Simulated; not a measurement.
# Notes on LaFeO3

```
Fe O La
1.0
     3.89308    3.89308    0.00000
     0.00000    3.89308    3.89308
     3.89308    0.00000    3.89308
Fe O La
2 6 2
Direct
  0.25000 0.25000 0.25000
  0.75000 0.75000 0.75000
  0.00000 0.50000 0.50000
  0.50000 0.00000 0.00000
  0.00000 0.50000 0.00000
  0.50000 0.00000 0.50000
  0.00000 0.00000 0.50000
  0.50000 0.50000 0.00000
  0.00000 0.00000 0.00000
  0.50000 0.50000 0.50000
```

Level: PBE, with U_eff = 6.56 eV on Fe d, U_eff = 6.51 eV on O p (all-electron-ortho-atomic projectors), collinear spin; 420 eV; 5×5×5 Γ-centred mesh; fermi-dirac occupations (width 0.0674 eV); the program, fixed geometry. The cell carries a charge of -1 e on a uniform background.

Magnetic state (reached from a saved solution, and it need not be the lowest): Fe1 up, Fe2 down.

Task: Which atom feels the largest force, and which way?

Result: The largest is on O3 (and as large on other atoms): 1.39 eV/Å, components (0.00, 0.00, -1.39). It makes 0° with the line to a nearest neighbour, Fe1 at 1.95 Å, pointing towards it.

Task: Give the spin moments.

Result: Fe1 +4.27, Fe2 -3.59 μB of spin moment in Bader basins; net size 1.00 μB a cell.

Task: Describe some of the short contacts.

Result: Fe–O at 1.95 Å: least valence density 0.70 e/Å³ and ELF 0.19 there. La–O at 2.75 Å: least valence density 0.20 e/Å³ and ELF 0.10 there. Both are smooth PAW fields, read partly inside the augmentation spheres.

Task: What is the band gap?

Result: The gap is 1.60 eV, indirect or between spins (the least direct gap found is 1.61 eV). A semilocal functional usually gives too small a gap.

Task: Which element gives electrons and which takes them?

Result: Bader charges in e: La +2.22, Fe +1.53 to +1.96, O -1.49. In the mean La gives up most and O takes most.

Origin: a database entry at a rescaled volume. Caveats: charged cell with a uniform background; gaps of Fe, Co and Ni magnets come out low on these datasets.

It took 2.5 min on 2 threads of Arm Neoverse V1 (shared host), peak memory 1.4 GiB, starting from a saved density. The time holds forces, stress, Bader, DOS, bands, ELF.
